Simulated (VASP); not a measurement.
# ScTe (P6_3/mmc) in VASP: a series of runs

One crystal, ScTe, is run at these levels: PBE; tasks: single point, relaxation of cell and atoms.

All numbers are computed with VASP 6.6.1; they aren't measurements. Logs are shortened: lines on timing, memory, paths and dates and some standing lists are left out, and cuts for length are marked.

## Step 1: The structure

It takes space group P6_3/mmc (No. 194, hexagonal). Conventional cell: a = 4.097 Å, b = 4.097 Å, c = 13.602 Å, α = 90.00°, β = 90.00°, γ = 120.00°. Te (site symmetry -3m) is surrounded by 6 Sc at 2.86 Å. Around Te (site symmetry -6m2) lie 6 Sc at 2.97 Å. Around Sc (site symmetry 3m) lie 6 Te at 2.86 to 2.97 Å.

## Step 2: Single point, PBE

File INCAR:

```
PREC = Accurate
ENCUT = 520
EDIFF = 1E-6
ISMEAR = 0
SIGMA = 0.015
LREAL = F
LASPH = T
NELM = 100
ALGO = Normal
ISIF = 2
LWAVE = F
LCHARG = F
GGA = PE
NBANDS = 44
```

File KPOINTS:

```
regular mesh
0
Gamma
  8 8 2
```

File POSCAR:

```
ScTe
1.0
    4.0969000000      0.0000000000      0.0000000000
   -2.0484500000      3.5480194768      0.0000000000
    0.0000000000      0.0000000000     13.6020000000
Te Sc
4 4
Direct
    0.0000000000      0.0000000000      0.5000000000
    0.0000000000      0.0000000000      0.0000000000
    0.6666666667      0.3333333333      0.7500000000
    0.3333333333      0.6666666667      0.2500000000
    0.6666666667      0.3333333333      0.3817000000
    0.3333333333      0.6666666667      0.8817000000
    0.6666666667      0.3333333333      0.1183000000
    0.3333333333      0.6666666667      0.6183000000
```

Potentials or basis: VASP PAW PBE potentials, release 64 (Te, Sc_sv).

Run with:

```console
> cat potpaw_PBE.64/Te/POTCAR potpaw_PBE.64/Sc_sv/POTCAR > POTCAR
> mpirun -np 1 vasp_std > vasp.out
```

OUTCAR:

```text
PREC = Accurate
   ENCUT = 520
   EDIFF = 1E-6
   ISMEAR = 0
   LREAL = F
   LASPH = T
   NELM = 100
   ISIF = 2
   GGA = PE

 ion  position               nearest neighbor table
   1  0.000  0.000  0.500-   5 2.86   8 2.86   5 2.86   8 2.86   5 2.86   8 2.86
   2  0.000  0.000  0.000-   6 2.86   7 2.86   7 2.86   6 2.86   7 2.86   6 2.86
   3  0.667  0.333  0.750-   6 2.97   8 2.97   6 2.97   8 2.97   6 2.97   8 2.97
   4  0.333  0.667  0.250-   5 2.97   7 2.97   5 2.97   7 2.97   5 2.97   7 2.97
   5  0.667  0.333  0.382-   1 2.86   1 2.86   1 2.86   4 2.97   4 2.97   4 2.97
   6  0.333  0.667  0.882-   2 2.86   2 2.86   2 2.86   3 2.97   3 2.97   3 2.97
   7  0.667  0.333  0.118-   2 2.86   2 2.86   2 2.86   4 2.97   4 2.97   4 2.97
   8  0.333  0.667  0.618-   1 2.86   1 2.86   1 2.86   3 2.97   3 2.97   3 2.97

  LATTYP: Found a hexagonal cell.
 ALAT       =     4.0969000000
 C/A-ratio  =     3.3200712734

  Lattice vectors:

 A1 = (   4.0969000000,   0.0000000000,   0.0000000000)
 A2 = (  -2.0484500000,   3.5480194768,   0.0000000000)
 A3 = (   0.0000000000,   0.0000000000,  13.6020000000)

Analysis of symmetry for initial positions (statically):
=====================================================================
 Subroutine PRICEL returns:
 Original cell was already a primitive cell.

 Routine SETGRP: Setting up the symmetry group for a
 hexagonal supercell.

 Subroutine GETGRP returns: Found 24 space group operations
 (whereof 12 operations were pure point group operations)
 out of a pool of 24 trial point group operations.

The static configuration has the point symmetry D_3d.
 The point group associated with its full space group is D_6h.

Analysis of symmetry for dynamics (positions and initial velocities):
=====================================================================
 Subroutine PRICEL returns:
 Original cell was already a primitive cell.

 Routine SETGRP: Setting up the symmetry group for a
 hexagonal supercell.

 Subroutine GETGRP returns: Found 24 space group operations
 (whereof 12 operations were pure point group operations)
 out of a pool of 24 trial point group operations.

The dynamic configuration has the point symmetry D_3d.
 The point group associated with its full space group is D_6h.

 Subroutine INISYM returns: Found 24 space group operations
 (whereof 12 operations are pure point group operations),
 and found     1 'primitive' translations

----------------------------------------------------------------------------------------

                                     Primitive cell

  volume of cell :     197.7171

  direct lattice vectors                    reciprocal lattice vectors
     4.096900000  0.000000000  0.000000000     0.244086993  0.140923691  0.000000000
    -2.048450000  3.548019477  0.000000000     0.000000000  0.281847382  0.000000000
     0.000000000  0.000000000 13.602000000     0.000000000  0.000000000  0.073518600

  length of vectors
     4.096900000  4.096900000 13.602000000     0.281847382  0.281847382  0.073518600

  position of ions in fractional coordinates (direct lattice)
     0.000000000  0.000000000  0.500000000
     0.000000000  0.000000000  0.000000000
     0.666666667  0.333333333  0.750000000
     0.333333333  0.666666667  0.250000000
     0.666666667  0.333333333  0.381700000
     0.333333333  0.666666667  0.881700000
     0.666666667  0.333333333  0.118300000
     0.333333333  0.666666667  0.618300000

  ion indices of the primitive-cell ions
   primitive index   ion index
                 1           1
                 2           2
                 3           3
                 4           4
                 5           5
                 6           6
                 7           7
                 8           8

----------------------------------------------------------------------------------------

 KPOINTS: regular mesh

Automatic generation of k-mesh.
 Grid dimensions read from file:
 generate k-points for:    8    8    2

 Generating k-lattice:

  Cartesian coordinates                     Fractional coordinates (reciprocal lattice)
     0.030510874  0.017615461  0.000000000     0.125000000  0.000000000  0.000000000
     0.000000000  0.035230923  0.000000000     0.000000000  0.125000000  0.000000000
     0.000000000  0.000000000  0.036759300     0.000000000  0.000000000  0.500000000

  Length of vectors
     0.035230923  0.035230923  0.036759300

  Shift w.r.t. Gamma in fractional coordinates (k-lattice)
     0.000000000  0.000000000  0.000000000

 Subroutine IBZKPT returns following result:
 ===========================================

 Found     20 irreducible k-points:

 Following reciprocal coordinates:
            Coordinates               Weight
  0.000000  0.000000  0.000000      1.000000
  0.125000 -0.000000  0.000000      6.000000
  0.250000 -0.000000  0.000000      6.000000
  0.375000 -0.000000  0.000000      6.000000
  0.500000 -0.000000  0.000000      3.000000
  0.125000  0.125000  0.000000      6.000000
[... 12 lines left out ...]
  0.250000  0.250000  0.500000      6.000000
  0.375000  0.250000  0.500000      6.000000
   k-points           NKPTS =     20   k-points in BZ     NKDIM =     20   number of bands    NBANDS=     44
   number of dos      NEDOS =    301   number of ions     NIONS =      8
   total plane-waves  NPLWV =  97200
   dimension x,y,z NGX =    30 NGY =   30 NGZ =  108
   dimension x,y,z NGXF=    60 NGYF=   60 NGZF=  216
   ions per type =               4   4
   NGX,Y,Z   is equivalent  to a cutoff of  12.17, 12.17, 13.20 a.u.
   NGXF,Y,Z  is equivalent  to a cutoff of  24.35, 24.35, 26.40 a.u.
 SYSTEM =  unknown system
   PREC   = accura    normal or accurate (medium, high low for compatibility)
   ISTART =      0    job   : 0-new  1-cont  2-samecut
   ICHARG =      2    charge: 1-file 2-atom 10-const
   ISPIN  =      1    spin polarized calculation?
   LNONCOLLINEAR =      F non collinear calculations
   LSORBIT =      F    spin-orbit coupling
   LASPH  =      T    aspherical Exc in radial PAW
   ENCUT  =  520.0 eV  38.22 Ry    6.18 a.u.   7.62  7.62 25.29*2*pi/ulx,y,z
   NELM   =    100;   NELMIN=  2; NELMDL= -5     # of ELM steps
   EDIFF  = 0.1E-05   stopping-criterion for ELM
   LREAL  =      F    real-space projection
   EDIFFG = 0.1E-04   stopping-criterion for IOM
   NSW    =      0    number of steps for IOM
   IBRION =     -1    ionic relax: 0-MD 1-quasi-New 2-CG
   NFREE  =      0    steps in history (QN), initial steepest desc. (CG)
   ISIF   =      2    stress and relaxation
   ISYM   =      2    0-nonsym 1-usesym 2-fastsym
   POTIM  = 0.5000    time-step for ionic-motion
   TEBEG  =    0.0;   TEEND  =   0.0 temperature during run
   PSTRESS=    0.0 pullay stress
   NELECT =      68.0000    total number of electrons
   NUPDOWN=      -1.0000    fix difference up-down
   EMIN   =  10.00;   EMAX   =-10.00  energy-range for DOS
   EFERMI =   0.00;   METHOD = LEGACY
   ISMEAR =     0;   SIGMA  =   0.01  broadening in eV -4-tet -1-fermi 0-gaus
   EFERMI_NEDOS =   21; number of points for ismear=-14 and -15
   IALGO  =     38    algorithm
   IMIX   =      4    mixing-type and parameters
     AMIX     =   0.40;   BMIX     =  1.00
     AMIX_MAG =   1.60;   BMIX_MAG =  1.00
  volume/ion in A,a.u.               =      24.71       166.78
  Fermi-wavevector in a.u.,A,eV,Ry     =   1.146999  2.167514 17.899920  1.315607
  Thomas-Fermi vector in A             =   2.283681
   LORBIT       =      0    0 simple, 1 ext, 2 COOP (PROOUT), +10 PAW based schemes
   GGA     = PE    functional components
   LHFCALC =     F    Hartree Fock is set to
   AEXX    =    0.0000 exact exchange contribution
   IVDW    =     0    specifies the selected vdW correction
   LEPSILON=     F    determine dielectric tensor
   LRPA    =     F    only Hartree local field effects (RPA)
 non-spin polarized calculation
 Gauss-broadening in eV      SIGMA  =   0.01
  energy-cutoff  :      520.00
  volume of cell :      197.72
 maximum number of plane-waves:      5373
   NGX = 15   NGY = 15   NGZ = 51

 number of electron      67.9999998 magnetization

 Free energy of the ion-electron system (eV)
  ---------------------------------------------------
  ext. energy  EPLUGINS =         0.00000000
  ---------------------------------------------------
  free energy    TOTEN  =       -46.74352156 eV

  energy without entropy =      -46.74299892  energy(sigma->0) =      -46.74326024

 E-fermi :   7.5242     XC(G=0): -10.1262

 val. band max:        7.5173748973   @ k =   0.1250   0.1250   0.0000
 cond. band min:       7.5392356677   @ k =   0.1250  -0.0000   0.0000
 fundamental gap:      0.0218607704
 Fermi energy:         7.5242077141

 k-point     1 :       0.0000    0.0000    0.0000
  band No.  band energies     occupation
      1     -42.8786      2.00000
      2     -42.8761      2.00000
      3     -42.8753      2.00000
      4     -42.8728      2.00000
      5     -21.5566      2.00000
      6     -21.5541      2.00000
[... 36 lines left out ...]
     43       8.2041      0.00000
     44       8.7136      0.00000

 k-point     2 :       0.1250   -0.0000    0.0000
  band No.  band energies     occupation
      1     -42.8782      2.00000
      2     -42.8758      2.00000
      3     -42.8749      2.00000
      4     -42.8725      2.00000
      5     -21.5625      2.00000
      6     -21.5591      2.00000
[... 36 lines left out ...]
     43       8.5469      0.00000
     44       8.7909      0.00000

 k-point     3 :       0.2500   -0.0000    0.0000
  band No.  band energies     occupation
      1     -42.8771      2.00000
      2     -42.8752      2.00000
      3     -42.8738      2.00000
      4     -42.8719      2.00000
      5     -21.5794      2.00000
      6     -21.5722      2.00000
[... 788 lines left out ...]
     43       9.0561      0.00000
     44       9.1251      0.00000

 k-point    20 :       0.3750    0.2500    0.5000
  band No.  band energies     occupation
      1     -42.8747      2.00000
      2     -42.8747      2.00000
      3     -42.8714      2.00000
      4     -42.8714      2.00000
      5     -21.5914      2.00000
      6     -21.5914      2.00000
[... 36 lines left out ...]
     43       9.1125      0.00000
     44       9.1411      0.00000

------------------------ aborting loop because EDIFF is reached ----------------------------------------

  FORCE on cell =-STRESS in cart. coord.  units (eV):
  Direction    XX          YY          ZZ          XY          YZ          ZX
  --------------------------------------------------------------------------------------
  -------------------------------------------------------------------------------------
  Total        2.6158872      2.6158872      3.1957643      0.0000000      0.0000000      0.0000000
  in kB       21.1975401     21.1975401     25.8965072      0.0000000      0.0000000      0.0000000
  external PRESSURE =      22.7638625 kB  Pullay stress =       0.0000000 kB

 VOLUME and BASIS-vectors are now :
 -----------------------------------------------------------------------------
  energy-cutoff  :      520.00
  volume of cell :      197.72
      direct lattice vectors                 reciprocal lattice vectors
     4.096900000  0.000000000  0.000000000     0.244086993  0.140923691  0.000000000
    -2.048450000  3.548019477  0.000000000     0.000000000  0.281847382  0.000000000
     0.000000000  0.000000000 13.602000000     0.000000000  0.000000000  0.073518600

 POSITION                                       TOTAL-FORCE (eV/Angst)
 -----------------------------------------------------------------------------------
      0.00000      0.00000      6.80100        -0.000000     -0.000000      0.000000
      0.00000      0.00000      0.00000        -0.000000     -0.000000      0.000000
      2.04845      1.18267     10.20150        -0.000000     -0.000000      0.000000
     -0.00000      2.36535      3.40050        -0.000000     -0.000000     -0.000000
      2.04845      1.18267      5.19188         0.000000      0.000000      0.000867
     -0.00000      2.36535     11.99288         0.000000     -0.000000      0.000867
      2.04845      1.18267      1.60912        -0.000000      0.000000     -0.000867
     -0.00000      2.36535      8.41012         0.000000     -0.000000     -0.000867
 -----------------------------------------------------------------------------------
    total drift:                                0.000000     -0.000000      0.000000

  FREE ENERGIE OF THE ION-ELECTRON SYSTEM (eV)
  ---------------------------------------------------
  free  energy   TOTEN  =       -46.7435215627 eV

  energy  without entropy=      -46.7429989153  energy(sigma->0) =      -46.74326024
```

Wall time 3.5 min (1 thread of Intel Xeon Platinum 8488C (Sapphire Rapids), shared host); peak memory 0.38 GiB.

Results:

```
Free energy            : -46.7435 eV
Pressure               : 2.3 GPa
Band gap on the k mesh : none (metal or under the smearing width)
```

(Continued in part 2 of 3.)
